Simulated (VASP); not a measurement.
**CaC2 under changes of volume**

One of the cells (15.976 Å³/atom); the others are scaled copies at fixed shape and fractional positions:

```xyz
3
Lattice="-1.9343 1.9343 3.2022 1.9343 -1.9343 3.2022 1.9343 1.9343 -3.2022" Properties=species:S:1:pos:R:3 pbc="T T T"
Ca    0.0000    0.0000    0.0000
C     0.0000    0.0000    2.5752
C     0.0000    0.0000    3.8292
```

The cell comes from a database or a generator and needn't be the stable form of this composition.

| Item | Value |
| --- | --- |
| Program | VASP 6.6.1 |
| Functional | r2SCAN |
| Potentials or basis | VASP PAW PBE potentials, release 64 (Ca_sv, C) |
| Cutoff | 520 eV |
| k mesh | 8 × 8 × 8 |
| Occupations | gaussian, width 0.02 eV |
| Spin | no spin polarisation |

```tsv
volume (Å³/atom)	energy over the lowest point (meV/atom)	pressure (GPa)	gap on the mesh (eV)	largest force (eV/Å)
15.337	9.30	4.5	1.59	1.235
15.656	?	?	?	?
15.976	0.00	0.1	1.67	0.003
16.295	1.52	-1.8	1.70	0.557
16.615	6.64	-3.5	1.74	1.083
```

Q: What does the run at 15.656 Å³/atom give?

A: Energy over the lowest point 2.46 meV/atom; pressure 2.2 GPa; gap on the mesh 1.63 eV; largest force 0.600 eV/Å.

Worked out: A Birch-Murnaghan fit of order 2 (a polynomial in V^(-2/3)) to the other rows has its minimum at 16.01 Å³/atom with B0 = V·E''(V) = 99 GPa at fixed shape and positions, which overstates the stiffness. It gives 2.46 meV/atom at 15.656 Å³/atom, against the run's 2.46, and -dE/dV = 2.3 GPa, against 2.2. A straight line through the other rows of the gap, of slope 1.85 eV per unit of ln V, gives 1.63 eV, against the run's 1.63.

Energies are extrapolated to zero smearing.

Caveats: the PAW data sets were made with another functional, which shifts forces and pressure a little; the standard files for N, O and F lose accuracy on very short bonds (some runs).

A mesh can miss the band edges.

Timing: 5 timed runs behind this (r2SCAN equation of state; inputs of 3 atoms) took 62 to 70 s of wall time each (median 65 s), on one MPI rank of Intel Xeon 6975P-C (Granite Rapids). Launch command: `mpirun -np 1 vasp_std > vasp.out`. The hosts were shared with other jobs, which can slow a run.
